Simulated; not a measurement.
# Cu3N (Cmmm): notebook, part 2 of 2

Earlier steps stand in the parts before.

## Step 4: Relaxation of the atoms, PBE (strained by +1 %)

The input, input.yaml:

```yaml
crystal:
  lattice:
    - [3.807, 0.019035, 0.0]
    - [0.019035, 3.807, 0.0]
    - [0.0, 0.0, 3.807]
  atoms:
    - { symbol: Cu, position: [0.0, 0.0, 0.5] }
    - { symbol: Cu, position: [0.0, 0.5, 0.0] }
    - { symbol: Cu, position: [0.5, 0.0, 0.0] }
    - { symbol: "N", position: [0.0, 0.0, 0.0] }
hamiltonian:
  xc: pbe
  pseudopotentials: { kind: paw }
kpoints:
  mp_grid: { grid: [5, 5, 5] }
scf:
  occupations: { method: fermi_dirac, width: 0.05 }
output:
  forces: true
  stress: true
  eigenvalues: true
relax:
  f_tol: 0.01
  max_steps: 40
```

Potentials or basis: built-in PAW.

Command:

```bash
$ dft run input.yaml --threads 2 --pin off --max-ram 5632MiB --backend cpu --events-out ev --progress --plain --runs-dir out
```

The log of the run:

```text
Warning: output.stress: scf.convergence.dr2_threshold = 1e-7 eV (the SCF's general default) is looser than the 4e-10 eV advised for a printed stress (1e-10 eV for each atom of the cell: 4). What an SCF threshold leaves in a stress goes as its square root, and in the free energy as the threshold itself, and one threshold admits the most on a small cell: of the crystals measured, under no hybrid functional and no lock of the moments, on runs that ended without the residual-converged pass, on stresses that held no estimate of that error, the worst erred by over 100 MPa in a component at 1e-7 eV an atom and by under 5 at 1e-10. Every solve of this run answers to scf.convergence.dr2_threshold, and the tensor of one is reported: a single SCF on the reported geometry and on this run's grids (its basis.xc_grid and basis.ecutrho_ratio typed), with scf.convergence.dr2_threshold at 4e-10 eV or tighter, prints it and tightens no other solve. Else set scf.convergence.dr2_threshold to 4e-10 eV or tighter. The threshold is an SCF's pass mark: one that does not reach it within its budget of iterations ends unconverged, or closes short of it on a stop that the run arms, and scf.convergence.dr2_threshold's page says what that costs each kind of run
Warning: RAYON_NUM_THREADS=2 ignored (pool sized by the plan → 2); use --threads N
Engine: dft, aarch64-unknown-linux-gnu
Pseudopotentials: kind: paw
Pseudopotential: Cu, paw, valence charge 19, recommended cutoff 420 eV (normal), Cu.paw
Pseudopotential: N, paw, valence charge 5, recommended cutoff 420 eV (normal), N.paw
Functional definition: PBE
  parameter kappa = 0.804
  parameter beta = 0.06672455060314922
  exchange = pbe_x(kappa = kappa, mu = beta*pi^2/3)
  correlation = pbe_c(beta = beta)
Crystal: 4 atoms, lattice volume = 55.174 Å³
Basis set: ecut = 420 eV, 1045 PW (Γ), exchange–correlation on 54×54×54 points (8 copies of the dense FFT grid, shifted against one another)
Bands: 38, of which v1, the nominal top of the filled ones, is band 31 counted from 1 (30 counted from 0)
Symmetry: 8 space group operations
Space group: Cmmm (ITA 65), of the structure as read, at distance tolerance 3.8e-5 Å
k-points: 27 of 125
Non-local potential: Cu, projectors of the file, l = 0: 3, l = 1: 2, l = 2: 3, l = 3: 1
Non-local potential: N, projectors of the file, l = 0: 2, l = 1: 2, l = 2: 1
PAW form: soft (Blöchl's): semilocal exchange-correlation on the pseudo side does not see the compensation charge
PAW one-centre angular grid: Cu, 590 points (default); XC on 64 Gauss nodes
PAW one-centre angular grid: N, 110 points (default); XC on 64 Gauss nodes
Initial density: superposition of atomic densities (neutral atoms: chi_scale 0, normalization atom), corrected by the library's trained network
Initial wavefunctions: pseudopotential atomic-orbital guess
Functional: x = pbe(κ = 0.804, μ = 0.2195149727645171), c = pbe(β = 0.06672455060314922)
SCF iter   1: F=—  HF=-20258.345481 eV  |F-HF|=—  |Δ(HF+E_count)|=         —  Δρ=2.95e-3  dr2=2.21e-3  ethr=1.77e-3  ⟨swp⟩=6.0  Hψ=3618  notcnv=0  defer=12
preconditioner: auto → Resta (q_TF=auto, 2.782 Å⁻¹)  ε∞=11.0  [insulator: Δε(μ)=1.352 eV  Ē_g=9.730 eV  σ=0.050 eV  W_gap=1.00  n_scr=18 (ndim 8)  ℏωp=30.8 eV  f_vac=0.122  D(μ)=0.00/eV (n_scr^D=0)  ε∞_Penn≈11.0]
SCF iter   2: F=—  HF=-20258.345819 eV  |F-HF|=—  |Δ(HF+E_count)|=   3.38e-4  Δρ=1.59e-3  dr2=5.98e-4  ethr=3.56e-6  ⟨swp⟩=2.6  Hψ=2309  notcnv=0  defer=14
SCF iter   3: F=—  HF=-20258.345804 eV  |F-HF|=—  |Δ(HF+E_count)|=   1.47e-5  Δρ=1.13e-3  dr2=4.00e-4  ethr=9.64e-7  ⟨swp⟩=2.0  Hψ=1687  notcnv=0  defer=14
SCF iter   4: F=—  HF=-20258.345792 eV  |F-HF|=—  |Δ(HF+E_count)|=   1.23e-5  Δρ=2.80e-4  dr2=3.39e-5  ethr=6.45e-7  ⟨swp⟩=2.0  Hψ=1402  notcnv=0  defer=14
SCF iter   5: F=—  HF=-20258.345765 eV  |F-HF|=—  |Δ(HF+E_count)|=   2.68e-5  Δρ=1.44e-4  dr2=1.17e-5  ethr=5.46e-8  ⟨swp⟩=2.0  Hψ=1278  notcnv=0  defer=14
SCF iter   6: F=—  HF=-20258.345766 eV  |F-HF|=—  |Δ(HF+E_count)|=   4.37e-7  Δρ=4.57e-5  dr2=6.90e-7  ethr=1.89e-8  ⟨swp⟩=2.1  Hψ=1316  notcnv=0  defer=14
SCF iter   7: F=—  HF=-20258.345766 eV  |F-HF|=—  |Δ(HF+E_count)|=   4.11e-7  Δρ=5.06e-5  dr2=8.57e-7  ethr=1.11e-9  ⟨swp⟩=2.0  Hψ=1504  notcnv=0  defer=14
SCF iter   8: F=—  HF=-20258.345766 eV  |F-HF|=—  |Δ(HF+E_count)|=   5.87e-8  Δρ=3.40e-5  dr2=3.89e-7  ethr=1.11e-9  ⟨swp⟩=2.1  Hψ=1681  notcnv=0  defer=14
SCF iter   9: F=-20258.345766 eV  HF=-20258.345766 eV  |F-HF|=5.41e-8  |Δ(HF+E_count)|=   4.05e-8  Δρ=1.20e-5  dr2=4.90e-8  ethr=1.61e-10  ⟨swp⟩=6.7  Hψ=4156  notcnv=0
SCF 1 converged in 9 iterations: F = -20258.345766 eV  dr2 = 4.90e-8
relax step   1: F+E_penalty+E_count = -20258.34576599 eV  Δ(F+E_penalty+E_count) = +0.000e0 eV  max|allowed force component| = 1.515e-28 eV/Å  Δτ_max = 0.0000 Å  (9 SCF iters, accepted)
SCF converged after 9 iterations
Free energy (F): -20258.345766 eV
Harris-Foulkes:  -20258.345766 eV  (|F-HF|=5.41e-8)
Internal energy: -20258.345766 eV  (E = F + TS)
E sigma→0 (E₀):  -20258.345766 eV
Entropy (-TS):   -0.000000 eV (-0.000 meV/atom)
Fermi energy:    11.631545 eV
--- Per-component energies (eV) ---
  E_band       = -1385.887997
  E_kinetic    = 1027.973283
  E_local      = -15423.136759  (includes V_loc(G=0)·N_el)
  E_nonlocal   = 1225.566412
  E_hartree    = 6794.851525
  E_xc         = -325.358943
  E_vxc        = -418.559667  (∫ρ·V_xc dr)
  E_paw        = -5123.114812  (= ΣΔE_a)
  E_vpaw       = -1387.427210  (= ΣTr[D̂ρ^β])
  E_aug_tail   = 0.000905  (compensation charges beyond the density's cutoff)
  E_ewald      = -8435.127378
  E_smearing   = -0.000000  (= −TS)
  E_closure    = 0.000000  (closes the sum)
  Σ components = -20258.345766   (vs F -20258.345766, Δ=0.00e0)
--- Forces (eV/Å), atoms counted from 1 ---
  atom   1  Cu    -0.00000000     0.00000000     0.00000000
  atom   2  Cu    -0.00000000    -0.00000000     0.00000000
  atom   3  Cu    -0.00000000     0.00000000     0.00000000
  atom   4  N      0.00000000    -0.00000000     0.00000000
  max |Σ_I F_I| component: 2.08e-28 eV/Å
--- Stress (GPa, compression-positive) ---
        1.719404      -0.207314       0.000000
       -0.207314       1.719404       0.000000
        0.000000       0.000000       1.714819
  P = ⅓ Tr σ = 1.7179 GPa (17.179 kbar)
--- Band table (eV; the first three rows and the last of 27) ---
  k-point 0: bands = ["-101.3328", "-101.3260", "-101.3259", "-58.9198", "-58.9189", "-58.9175", "-58.6173", "-58.6161", "-58.6151", "-58.6137", "-58.6123", "-58.6111", "-5.6742", "5.9653", "6.4052", "6.4188", "6.4326", "7.3587", "7.3691", "7.3806", "7.7944", "7.7948", "8.7111", "8.7114", "8.9046", "8.9177", "8.9308", "9.4381", "9.4388", "9.4401", "9.4963", "12.2752", "16.5471", "16.5480", "17.7965", "17.8460", "17.8958", "23.3728"]
  k-point 1: bands = ["-101.3322", "-101.3267", "-101.3260", "-58.9195", "-58.9185", "-58.9173", "-58.6172", "-58.6166", "-58.6148", "-58.6142", "-58.6124", "-58.6116", "-5.5360", "5.1287", "6.0743", "6.0984", "6.4110", "7.4080", "7.6766", "7.7026", "7.8074", "7.9584", "8.7142", "8.8772", "8.9079", "8.9337", "9.0405", "9.3947", "9.4413", "9.5485", "9.5521", "12.6532", "15.2838", "16.7935", "17.9915", "18.0670", "19.5040", "21.6593"]
  k-point 2: bands = ["-101.3309", "-101.3280", "-101.3260", "-58.9191", "-58.9178", "-58.9169", "-58.6176", "-58.6167", "-58.6150", "-58.6140", "-58.6128", "-58.6125", "-5.2915", "3.8848", "5.7400", "5.7624", "7.1094", "7.4761", "7.7360", "7.9450", "7.9736", "8.3147", "8.7084", "8.8067", "8.8253", "8.9124", "8.9368", "9.1585", "9.4401", "9.7897", "9.7986", "12.8569", "14.6220", "17.5912", "18.3893", "18.3909", "19.3290", "20.6099"]
  k-point 26: bands = ["-101.3286", "-101.3281", "-101.3280", "-58.9523", "-58.9000", "-58.9000", "-58.6308", "-58.6299", "-58.6292", "-58.6009", "-58.6003", "-58.5997", "-4.4968", "3.5793", "3.6097", "3.6537", "7.7188", "8.1795", "8.2079", "8.2340", "8.3066", "8.3317", "8.3695", "9.0028", "9.0105", "9.1737", "9.1829", "9.4031", "10.0402", "10.8682", "10.9003", "12.9317", "12.9939", "13.0979", "17.9514", "18.4646", "18.9271", "19.0070"]
--- Relaxed structure (1 steps of the walk, 1 accepted, 0 SCFs on fresh bases) ---
  F+E_penalty+E_count = -20258.34576599 eV   max|allowed force component| = 1.515e-28 eV/Å
  atoms:
    - { symbol: Cu, position: [0.0, 0.0, 0.5] }
    - { symbol: Cu, position: [4.336808689942018e-19, 0.5000000000000001, 0.0] }
    - { symbol: Cu, position: [0.5000000000000001, 4.336808689942018e-19, 0.0] }
    - { symbol: N, position: [0.0, 0.0, 0.0] }
```

Run time: 1.9 s. Hardware: 2 threads of Arm Neoverse V2, shared host; peak memory 0.35 GiB.

What came out:

```yaml
Free_energy: -20258.3458 eV
Pressure_after_relaxing: 1.7 GPa
Band_gap_on_the_k_mesh: 1.35 eV, indirect (least direct gap 1.76 eV)
```

Final structure:
```
CELL_PARAMETERS angstrom
3.80700 0.01903 0.00000
0.01903 3.80700 0.00000
0.00000 0.00000 3.80700
ATOMIC_POSITIONS crystal
Cu 0.00000 0.00000 0.50000
Cu 0.00000 0.50000 0.00000
Cu 0.50000 0.00000 0.00000
N 0.00000 0.00000 0.00000
```

Levels at points of the mesh, in eV from the valence-band top:
| k point | band 28 | band 29 | band 30 | band 31 | band 32 | band 33 | band 34 | band 35 |
| --- | --- | --- | --- | --- | --- | --- | --- | --- |
| (0.00, 0.00, 0.00) | -1.49 | -1.49 | -1.49 | -1.43 | 1.35 | 5.62 | 5.62 | 6.87 |

Caveat: the relaxation stopped at its first step, so nothing moved; odd divisions of the mesh miss points on the zone boundary, where band edges often lie, so the gap on the mesh can be too wide; the thresholds are loose for stress. A k mesh can miss the band edges.

## Step 5: The runs side by side

| cell | gap on the mesh (eV) | pressure (GPa) |
| --- | --- | --- |
| atoms relaxed from: strained by -2 % | 1.32 | 1.7 |
| atoms relaxed from: strained by -1 % | 1.35 | 1.7 |
| atoms relaxed from: strained by +1 % | 1.35 | 1.7 |

Alike in all rows: task relaxation of the atoms; level PBE; potentials or basis built-in PAW; no spin polarisation; k mesh 5 × 5 × 5; cutoff (eV) 420; smearing fermi-dirac 0.05 eV.

Caveats: the relaxation stopped at its first step, so nothing moved; odd divisions of the mesh miss points on the zone boundary, where band edges often lie, so the gap on the mesh can be too wide; the thresholds are loose for stress.

Absolute energies hang on the potentials; compare differences alone.
